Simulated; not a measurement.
A run on InGaN2 (P3m1) from a database structure left the output below. The cell was relaxed with r2SCAN and then strained (isotropic +3.36 % on every length), with the atoms relaxed again with r2SCAN; k points keep the names of the unstrained zone.

Structure:
```
CELL_PARAMETERS angstrom
3.47226 0.00000 0.00000
-1.73613 3.00707 0.00000
0.00000 0.00000 5.68978
ATOMIC_POSITIONS crystal
In 0.00000 0.00000 0.00024
Ga 0.66667 0.33333 0.49325
N 0.66667 0.33333 0.14486
N 0.00000 0.00000 0.60325
```

Abridged output:
```
scf.n_extra_bands = 5 over 18 filled bands (N_el = 36.0): the run solves 23 bands
Crystal: 4 atoms, lattice volume = 59.409 Å³
Basis set: ecut = 420 eV, 1129 PW (Γ)
Bands: 23, of which v1, the nominal top of the filled ones, is band 18 counted from 1 (17 counted from 0)
Symmetry: 6 space group operations
Space group: P3m1 (ITA 156)
k-points: 24 of 144 (time reversal used)
preconditioner: auto → none  [insulator: Δε(μ)=0.842 eV  σ=0.020 eV  ℏωp=28.9 eV]
[warm-up without exact exchange]
SCF 1 converged in 9 iterations: F = -10149.135683 eV  dr2 = 4.82e-10
[exact exchange on]
Exchange kernel: α = 0.2500, screened, ω = 0.2079 Å⁻¹, Wigner–Seitz truncation, v(0) = 1045.8565 eV·Å³, q-mesh 6×6×4
SCF 2 stopped early in 6 iterations: F = -10153.228334 eV  dr2 = 2.27e-6
hybrid outer 1: dexx = +2.131e-2 eV, tail = 4.58e-5 eV
SCF 3 converged in 6 iterations: F = -10153.227830 eV  dr2 = 3.01e-10
hybrid outer 2: dexx = +1.165e-6 eV, tail = 1.87e-8 eV, Δε = 2.78e-3 eV, ΔF = 3.13e-3 eV/Å
NSCF: frozen V_eff on 7 k-points
Free energy (F): -10153.227830 eV
Fermi energy:    8.020763 eV
--- Per-component energies (eV) ---
  E_band       = -126.241378
  E_kinetic    = 612.401765
  E_local      = -3405.595290
  E_nonlocal   = 888.631630
  E_hartree    = 1464.959024
  E_xc         = -319.585362
  E_vxc        = -243.278498
  E_exx        = -106.906273
  E_paw        = -6386.460560
  E_vpaw       = -694.506829
  E_ewald      = -2901.251990
  E_core_change = 0.579181
--- Forces (eV/Å), atoms counted from 1 ---
  atom   1  In      0.00000      0.00000      0.05416
  atom   2  Ga      0.00000      0.00000      0.00810
  atom   3  N       0.00000      0.00000    -0.14272
  atom   4  N       0.00000      0.00000      0.08047
--- Stress (GPa, compression-positive) ---
      -13.174542       0.000000       0.000000
        0.000000     -13.174542       0.000000
        0.000000       0.000000     -14.601653
  P = ⅓ Tr σ = -13.6502 GPa (-136.502 kbar)
--- Band table (eV; the first three rows and the last of 24) ---
  k-point 0: bands = […, 1.1299, 6.4934, 6.4934, 7.3146, 7.5459, 7.5459, 8.4817, 11.6381, 16.1100, 17.6173, …]
  k-point 1: bands = […, 1.8973, 5.7606, 6.6036, 6.6036, 7.4235, 7.4235, 9.8576, 11.6474, 15.6344, 17.6448, …]
  k-point 2: bands = […, 3.3809, 4.0064, 6.7636, 6.7636, 7.2512, 7.2512, 10.9237, 11.5030, 15.0729, 17.1499, …]
  k-point 23: bands = […, 1.6174, 2.2244, 3.8172, 4.1772, 5.8340, 6.4451, 13.6516, 13.9072, 14.4980, 15.6935, …]
```

Levels at the listed points, from bands.tsv (eV from the Fermi energy, bands near the gap, counted from 0):
```tsv
# k_distance	band_13	band_14	band_15	band_16	band_17	band_18	band_19	band_20	band_21
# fermi_ev = 8.020777
# [0, 0, 0] at k_distance = 0.000000
# [0.5, 0, 0] at k_distance = 1.044737
# [0.3333333333, 0.3333333333, 0] at k_distance = 1.647916
# [0, 0, 0.5] at k_distance = 2.974628
# [0.5, 0, 0.5] at k_distance = 4.019365
# [0.3333333333, 0.3333333333, 0.5] at k_distance = 4.622544
# [0, 0, -0.012451] at k_distance = 5.955038
# levels_relative_to = fermi_ev
0.000	-1.527	-1.527	-0.706	-0.475	-0.475	0.461	3.617	8.089	9.597
1.045	-5.334	-4.199	-2.941	-2.414	-1.339	4.478	5.283	5.659	7.992
1.648	-5.111	-5.003	-3.244	-2.952	-2.753	5.267	6.656	6.780	8.093
2.975	-4.014	-1.257	-1.257	-0.770	-0.770	2.903	3.482	7.052	9.129
4.019	-6.176	-2.569	-2.431	-1.956	-1.943	3.784	4.227	6.755	8.254
4.623	-5.796	-4.204	-3.844	-2.187	-1.576	5.631	5.886	6.477	7.673
5.955	-1.527	-1.527	-0.715	-0.475	-0.475	0.469	3.617	8.088	9.597
```
In order the rows are Γ, M, K, A, L, H, Γ–A (0.02).

Task: What input produced it? Give the YAML.

Result:
```yaml
crystal:
  # lattice and atoms as above
kpoints:
  mp_grid: { grid: [6, 6, 4] }
  band_path:
    path:
      - [0.0, 0.0, 0.0]
      - [0.5, 0.0, 0.0]
      - [0.3333333333, 0.3333333333, 0.0]
      - [0.0, 0.0, 0.5]
      - [0.5, 0.0, 0.5]
      - [0.3333333333, 0.3333333333, 0.5]
      - [0.0, 0.0, -0.012451]
    npoints: 1
hamiltonian:
  xc: hse06
scf:
  occupations: { method: fermi_dirac, width: 0.02 }
  n_extra_bands: 5
output:
  forces: true
  stress: true
  eigenvalues: true
```
The exchange loop and the term E_exx show exact exchange. A single point prints forces and stress when the output block asks for them. Close relatives of this functional can't be ruled out from these lines alone. Keys that aren't typed take their defaults; thresholds and the kind of smearing can't be read off these lines.

Run as `dft run input.yaml --threads 4 --pin off --max-ram 4608MiB --backend cpu --events-out ev --progress --plain --runs-dir out`. It took 3.1 min on 4 threads of Intel(R) Xeon(R) Processor @ 2.50GHz (Skylake/Cascade Lake), with other jobs on the host, load about 0.9 per core; peak host memory 2 GiB.

Calculated for a static, non-magnetic cell.

No spin-orbit coupling is included; it can move band edges with weight on the heavy atoms by tenths of an eV.

The stress of a hybrid is loosely converged in these runs.

The meshes of the hybrids are coarse, so their gaps aren't converged to the digits shown.
